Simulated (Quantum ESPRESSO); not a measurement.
# TaSeS (P3m1) in Quantum ESPRESSO: reference runs

How does TaSeS come out in PBE? The cell is run as given and disturbed.

Program: Quantum ESPRESSO 7.5. These are calculated values, not measurements. Logs are shortened: lines on timing, memory, paths and dates and some standing lists are left out, and cuts for length are marked.

## 1. Starting point

The structure is trigonal, space group P3m1 (No. 156). The conventional cell has a = 3.433 Å, b = 3.433 Å, c = 6.400 Å, α = 90.00°, β = 90.00°, γ = 120.00°. Ta (site symmetry 3m) has 3 S at 2.49 Å and 3 Se at 2.62 Å as nearest neighbours. Around Se (site symmetry 3m) lie 3 Ta at 2.62 Å. S (site symmetry 3m) is surrounded by 3 Ta at 2.49 Å.

The cell comes from a database or a generator and needn't be the stable form of this composition.

## 2. Single point, PBE

The input, pw.in:

```
&CONTROL
  calculation = 'scf'
  prefix = 'pwscf'
  outdir = './tmp'
  pseudo_dir = './pseudo'
  tprnfor = .true.
  tstress = .true.
  disk_io = 'nowf'
/
&SYSTEM
  ibrav = 0
  nat = 3
  ntyp = 3
  ecutwfc = 55
  ecutrho = 440
  nbnd = 19
  occupations = 'smearing'
  smearing = 'fd'
  degauss = 0.00367493
/
&ELECTRONS
  conv_thr = 6d-10
  electron_maxstep = 120
  mixing_beta = 0.5
/
ATOMIC_SPECIES
Ta   180.9479 Ta_pbe_v1.uspp.F.UPF
Se    78.9710 Se_pbe_v1.uspp.F.UPF
S     32.0600 s_pbe_v1.4.uspp.F.UPF
CELL_PARAMETERS angstrom
   3.4333277683    0.0000000000    0.0000000000
  -1.7166638842    2.9733490669    0.0000000000
   0.0000000000    0.0000000000    6.3999500000
ATOMIC_POSITIONS crystal
Ta     0.0000000000    0.0000000000    0.0105970000
Se     0.6666666667    0.3333333333    0.7439080000
S      0.3333333333    0.6666666667    0.2454950000
K_POINTS automatic
9 9 4 0 0 0
```

Potentials or basis: SSSP 1.3 efficiency PBE.

On the command line:

```console
> OMP_NUM_THREADS=1 pw.x -in pw.in > pw.out
```

pw.out:

```text
This program is part of the open-source Quantum ESPRESSO suite
     for quantum simulation of materials; please cite
[... 9 lines left out ...]
     --------------------
     sticks:   dense  smooth     PW     G-vecs:    dense   smooth      PW
     Sum        1285     649    199                68721    24333    4021

     Using Slab Decomposition

     bravais-lattice index     =            0
     lattice parameter (alat)  =       6.4880  a.u.
     unit-cell volume          =     440.8942 (a.u.)^3
     number of atoms/cell      =            3
     number of atomic types    =            3
     number of electrons       =        25.00
     number of Kohn-Sham states=           19
     kinetic-energy cutoff     =      55.0000  Ry
     charge density cutoff     =     440.0000  Ry
     scf convergence threshold =      6.0E-10
     mixing beta               =       0.5000
     number of iterations used =            8  plain     mixing
     Exchange-correlation=  SLA  PW   PBX  PBC
                           (   1   4   3   4   0   0   0)

     celldm(1)=   6.488049  celldm(2)=   0.000000  celldm(3)=   0.000000
     celldm(4)=   0.000000  celldm(5)=   0.000000  celldm(6)=   0.000000

     crystal axes: (cart. coord. in units of alat)
               a(1) = (   1.000000   0.000000   0.000000 )
               a(2) = (  -0.500000   0.866025   0.000000 )
               a(3) = (   0.000000   0.000000   1.864066 )

     reciprocal axes: (cart. coord. in units 2 pi/alat)
               b(1) = (  1.000000  0.577350 -0.000000 )
               b(2) = (  0.000000  1.154701  0.000000 )
               b(3) = (  0.000000 -0.000000  0.536462 )

     PseudoPot. # 1 for Ta read from file:
     Ta_pbe_v1.uspp.F.UPF
     Pseudo is Ultrasoft + core correction, Zval = 13.0
     Generated by new atomic code, or converted to UPF format
     Using radial grid of  921 points,  7 beta functions with:
                l(1) =   0
                l(2) =   0
                l(3) =   1
                l(4) =   1
                l(5) =   2
                l(6) =   2
                l(7) =   3
     Q(r) pseudized with  6 coefficients,  rinner =    1.300   1.300   1.300
                                                       1.300   1.300   1.300
                                                       1.300

     PseudoPot. # 2 for Se read from file:
     Se_pbe_v1.uspp.F.UPF
     Pseudo is Ultrasoft + core correction, Zval =  6.0
     Generated by new atomic code, or converted to UPF format
     Using radial grid of  877 points,  6 beta functions with:
                l(1) =   0
                l(2) =   0
                l(3) =   1
                l(4) =   1
                l(5) =   2
                l(6) =   2
     Q(r) pseudized with  8 coefficients,  rinner =    1.300   1.300   1.300
                                                       1.300   1.300

     PseudoPot. # 3 for S  read from file:
     s_pbe_v1.4.uspp.F.UPF
     Pseudo is Ultrasoft + core correction, Zval =  6.0
     Generated by new atomic code, or converted to UPF format
     Using radial grid of  907 points,  6 beta functions with:
                l(1) =   0
                l(2) =   0
                l(3) =   1
                l(4) =   1
                l(5) =   2
                l(6) =   2
     Q(r) pseudized with  8 coefficients,  rinner =    1.300   1.300   1.300
                                                       1.300   1.300

     atomic species   valence    mass     pseudopotential
     Ta               13.00   180.94790     Ta( 1.00)
     Se                6.00    78.97100     Se( 1.00)
     S                 6.00    32.06000     S ( 1.00)

      6 Sym. Ops. (no inversion) found

   Cartesian axes

     site n.     atom                  positions (alat units)
         1        Ta     tau(   1) = (   0.0000000   0.0000000   0.0197535  )
         2        Se     tau(   2) = (   0.5000000   0.2886751   1.3866937  )
         3        S      tau(   3) = (  -0.0000000   0.5773503   0.4576189  )

     number of k points=    43  Fermi-Dirac smearing, width (Ry)=  0.0037
                       cart. coord. in units 2pi/alat
        k(    1) = (   0.0000000   0.0000000   0.0000000), wk =   0.0061728
        k(    2) = (   0.0000000   0.0000000   0.1341154), wk =   0.0123457
        k(    3) = (   0.0000000   0.0000000  -0.2682308), wk =   0.0061728
        k(    4) = (   0.0000000   0.1283001   0.0000000), wk =   0.0370370
        k(    5) = (   0.0000000   0.1283001   0.1341154), wk =   0.0370370
        k(    6) = (   0.0000000   0.1283001  -0.2682308), wk =   0.0370370
[... 35 lines left out ...]
        k(   42) = (  -0.1111111  -0.4490502   0.1341154), wk =   0.0740741
        k(   43) = (  -0.2222222  -0.5132002   0.1341154), wk =   0.0740741

     Dense  grid:    68721 G-vectors     FFT dimensions: (  45,  45,  81)

     Smooth grid:    24333 G-vectors     FFT dimensions: (  32,  32,  60)

     Initial potential from superposition of free atoms

     starting charge      24.9988, renormalised to      25.0000

     negative rho (up, down):  9.408E-02 0.000E+00
     Starting wfcs are   21 randomized atomic wfcs

     Self-consistent Calculation

     iteration #  1     ecut=    55.00 Ry     beta= 0.50
     Davidson diagonalization with overlap
     ethr =  1.00E-02,  avg # of iterations =  3.9

     Threshold (ethr) on eigenvalues was too large:
     Diagonalizing with lowered threshold

     Davidson diagonalization with overlap
     ethr =  4.52E-04,  avg # of iterations =  1.9

     negative rho (up, down):  9.666E-02 0.000E+00

     total energy              =    -209.75403660 Ry
     estimated scf accuracy    <       0.11791748 Ry

     iteration #  2     ecut=    55.00 Ry     beta= 0.50
     Davidson diagonalization with overlap
     ethr =  4.72E-04,  avg # of iterations =  2.0

     negative rho (up, down):  9.755E-02 0.000E+00

     total energy              =    -209.75605991 Ry
     estimated scf accuracy    <       0.11191877 Ry

     iteration #  3     ecut=    55.00 Ry     beta= 0.50
     Davidson diagonalization with overlap
     ethr =  4.48E-04,  avg # of iterations =  2.0

     negative rho (up, down):  9.864E-02 0.000E+00

     total energy              =    -209.78059378 Ry
     estimated scf accuracy    <       0.02891780 Ry

     iteration #  4     ecut=    55.00 Ry     beta= 0.50
     Davidson diagonalization with overlap
     ethr =  1.16E-04,  avg # of iterations =  1.1
[... 37 lines left out ...]
     negative rho (up, down):  9.994E-02 0.000E+00

     total energy              =    -209.78420119 Ry
     estimated scf accuracy    <       0.00000003 Ry

     iteration #  9     ecut=    55.00 Ry     beta= 0.50
     Davidson diagonalization with overlap
     ethr =  1.17E-10,  avg # of iterations =  6.1

     negative rho (up, down):  9.994E-02 0.000E+00

     total energy              =    -209.78420124 Ry
     estimated scf accuracy    <          2.2E-09 Ry

     iteration # 10     ecut=    55.00 Ry     beta= 0.50
     Davidson diagonalization with overlap
     ethr =  8.86E-12,  avg # of iterations =  3.9

     negative rho (up, down):  9.994E-02 0.000E+00

     End of self-consistent calculation

          k = 0.0000 0.0000 0.0000 (  3047 PWs)   bands (ev):

   -59.4662 -25.8716 -25.8716 -25.8655  -5.2483  -3.7610   2.9215   5.9377
     5.9377   7.9033   9.1882   9.1882   9.4612   9.6391   9.6391  13.2257
    13.2257  13.9592  14.8103

          k = 0.0000 0.0000 0.1341 (  3065 PWs)   bands (ev):

   -59.4662 -25.8716 -25.8716 -25.8655  -5.1633  -3.9096   3.3071   5.9471
     5.9471   6.9352   9.1389   9.1389   9.6315   9.6315   9.9692  13.3502
    13.3502  14.4471  15.0690

          k = 0.0000 0.0000-0.2682 (  3076 PWs)   bands (ev):

   -59.4662 -25.8716 -25.8716 -25.8655  -5.0564  -4.0772   3.8444   5.9567
     5.9567   6.0545   9.0909   9.0909   9.6242   9.6242  10.2284  13.4782
    13.4782  14.8191  15.7211

          k = 0.0000 0.1283 0.0000 (  3055 PWs)   bands (ev):

   -59.4652 -25.8973 -25.8776 -25.8605  -5.0823  -3.7314   3.1378   5.5565
     6.0069   7.7966   8.0845   8.5143   9.4226  10.1180  10.3127  12.8726
    13.2120  14.7236  15.7854

          k = 0.0000 0.1283 0.1341 (  3042 PWs)   bands (ev):

   -59.4651 -25.8973 -25.8776 -25.8605  -4.9998  -3.8672   3.4908   5.4627
     6.0027   7.2681   7.8185   8.5212   9.5969  10.3243  10.5395  12.8825
    13.1721  15.1277  15.9569
[... 165 lines left out ...]
   -59.4568 -26.0538 -25.9739 -25.8205  -3.5278  -3.2780   3.6575   4.3983
     5.2723   5.7348   6.0309   6.5825   9.8031  10.8490  11.7794  13.1591
    14.6004  15.7228  15.9497

          k = 0.3333 0.5774 0.0000 (  3030 PWs)   bands (ev):

   -59.4563 -26.0238 -26.0196 -25.8180  -3.3651  -3.2881   4.0700   4.3056
     4.5865   5.7760   6.0367   6.2558  10.8279  11.1683  11.2759  13.2171
    13.2178  14.4962  18.1369

          k = 0.3333 0.5774 0.1341 (  3018 PWs)   bands (ev):

   -59.4563 -26.0238 -26.0196 -25.8180  -3.3661  -3.2897   4.1702   4.3056
     4.5248   5.9117   6.0577   6.0751  10.8334  10.9039  10.9461  13.6026
    13.7022  15.1009  17.4512

          k = 0.3333 0.5774-0.2682 (  3024 PWs)   bands (ev):

   -59.4563 -26.0238 -26.0196 -25.8180  -3.3672  -3.2912   4.2910   4.3057
     4.4720   5.8442   6.0433   6.1147  10.6720  10.6913  10.8385  13.9568
    14.2400  16.2456  16.7379

          k = 0.0000-0.1283 0.1341 (  3042 PWs)   bands (ev):

   -59.4651 -25.8973 -25.8776 -25.8605  -4.9972  -3.8717   3.5087   5.4393
     6.0261   7.2658   7.8618   8.4465   9.6206  10.2973  10.4491  12.8011
    13.4140  15.1414  15.9687

          k = 0.0000-0.2566 0.1341 (  3034 PWs)   bands (ev):

   -59.4626 -25.9618 -25.8926 -25.8480  -4.5396  -3.7793   4.0689   4.7814
     6.1186   6.1201   7.2802   7.8735   9.2119  10.6643  10.9240  13.0903
    13.5083  16.1575  16.7038

          k = 0.0000-0.3849 0.1341 (  3041 PWs)   bands (ev):

   -59.4596 -26.0341 -25.9097 -25.8338  -3.9529  -3.6509   3.9906   4.6288
     5.2877   6.0251   6.5977   7.7356   8.7836  11.1407  11.3687  13.6923
    14.2667  15.4213  15.8191

          k = 0.0000-0.5132 0.1341 (  3036 PWs)   bands (ev):

   -59.4577 -26.0807 -25.9207 -25.8244  -3.7315  -3.3098   3.1112   4.6843
     5.3873   5.8741   6.4275   7.7945   8.5208  11.7161  11.9713  13.7568
    13.7749  14.9624  15.3467

          k =-0.1111-0.3208 0.1341 (  3043 PWs)   bands (ev):

   -59.4606 -26.0030 -25.9118 -25.8384  -4.1566  -3.6923   4.3695   4.5612
     5.3062   6.0767   6.9080   7.2958   9.6173  10.3411  11.5971  12.9610
    13.8711  16.2277  16.8139

          k =-0.1111-0.4491 0.1341 (  3031 PWs)   bands (ev):

   -59.4581 -26.0575 -25.9308 -25.8267  -3.6941  -3.4993   3.6121   4.6309
     5.5000   5.6526   6.5517   6.8765   9.4028  10.9508  11.9991  13.1457
    14.6971  15.2181  15.7660

          k =-0.2222-0.5132 0.1341 (  3027 PWs)   bands (ev):

   -59.4568 -26.0538 -25.9739 -25.8205  -3.4869  -3.3227   3.6632   4.5064
     5.2296   5.7579   5.8982   6.4953  10.1077  10.8802  11.8304  12.9465
    14.3907  15.2395  16.3620

     the Fermi energy is     9.4261 ev

!    total energy              =    -209.78420124 Ry
     estimated scf accuracy    <          1.5E-10 Ry
     smearing contrib. (-TS)   =      -0.00110748 Ry
     internal energy E=F+TS    =    -209.78309376 Ry

     The total energy is F=E-TS. E is the sum of the following terms:
     one-electron contribution =     -69.11460643 Ry
     hartree contribution      =      43.29800088 Ry
     xc contribution           =     -80.38691289 Ry
     ewald contribution        =    -103.57957532 Ry

     convergence has been achieved in  10 iterations

     negative rho (up, down):  9.994E-02 0.000E+00

     Forces acting on atoms (cartesian axes, Ry/au):

     atom    1 type  1   force =     0.00000000    0.00000000    0.00018634
     atom    2 type  2   force =     0.00000000    0.00000000    0.00627570
     atom    3 type  3   force =     0.00000000   -0.00000000   -0.00646205

     Total force =     0.009010     Total SCF correction =     0.000013

     Computing stress (Cartesian axis) and pressure

     negative rho (up, down):  9.994E-02 0.000E+00
          total   stress  (Ry/bohr**3)                   (kbar)     P=       -3.80
  -0.00002105  -0.00000000   0.00000000           -3.10       -0.00        0.00
  -0.00000000  -0.00002105   0.00000000           -0.00       -3.10        0.00
   0.00000000   0.00000000  -0.00003539            0.00        0.00       -5.21

=------------------------------------------------------------------------------=
   JOB DONE.
=------------------------------------------------------------------------------=
```

Run time: 56 s. Hardware: 1 thread of Arm Neoverse V2, shared host; peak memory 0.51 GiB.

Results:

- Free energy: -2854.2595 eV
- Pressure: -0.4 GPa
- Largest force: 0.166 eV/Å
- Band gap on the k mesh: none (metal or under the smearing width)

Forces in eV/Å, atoms in the order of the input:
```
Ta   0.000  0.000  0.005
Se   0.000  0.000  0.161
S    0.000  0.000 -0.166
```

Levels at points of the mesh, in eV from the Fermi level:
```tsv
k point	band 10	band 11	band 12	band 13	band 14	band 15	band 16	band 17
(0.00, 0.00, 0.00)	-1.52	-0.24	-0.24	0.04	0.21	0.21	3.80	3.80
(0.00, 0.00, -0.50)	-3.37	-0.34	-0.34	0.20	0.20	0.80	4.05	4.05
```

Caveat: this functional lacks dispersion, which binds the layers, so the pressure and a relaxed spacing across them are unreliable. Spin-orbit coupling is left out, which matters for the levels of Ta.

## 3. Single point, PBE (atoms moved at random, drawn with an rms of 0.05 Å)

Edit pw.in of step 2 so:

```diff
@@ -34,5 +34,5 @@
 ATOMIC_POSITIONS crystal
-Ta     0.0000000000    0.0000000000    0.0105970000
-Se     0.6666666667    0.3333333333    0.7439080000
-S      0.3333333333    0.6666666667    0.2454950000
+Ta     0.0231780000    0.0158180000    0.0108960000
+Se     0.6601380000    0.3341010000    0.7466250000
+S      0.3371110000    0.6754770000    0.2485320000
 K_POINTS automatic
```

Potentials or basis: SSSP 1.3 efficiency PBE.

On the command line:

```console
> OMP_NUM_THREADS=1 pw.x -in pw.in > pw.out
```

Wall time 2.5 min (1 thread of Arm Neoverse V2, shared host); peak memory 0.61 GiB.

It converged, with:

| Quantity | Value |
| --- | --- |
| Free energy | -2854.2370 eV |
| Pressure | -0.2 GPa |
| Largest force | 0.653 eV/Å |
| Band gap on the k mesh | none (metal or under the smearing width) |

Forces in eV/Å, atoms in the order of the input:
```
Ta  -0.463 -0.227  0.402
Se   0.307  0.198 -0.064
S    0.156  0.028 -0.338
```

Stress tensor (GPa, compression positive):
```
 0.02  0.27 -0.68
 0.27 -0.52 -0.70
-0.68 -0.70 -0.24
```

Levels at points of the mesh, in eV from the Fermi level:
```csv
k point,band 10,band 11,band 12,band 13,band 14,band 15,band 16,band 17
"(0.00, 0.00, 0.00)",-1.50,-0.45,-0.41,0.05,0.31,0.41,3.74,3.77
"(0.00, 0.00, -0.50)",-3.23,-0.50,-0.49,0.28,0.37,0.81,3.99,4.00
```

Spin-orbit coupling is left out, which matters for the levels of Ta.
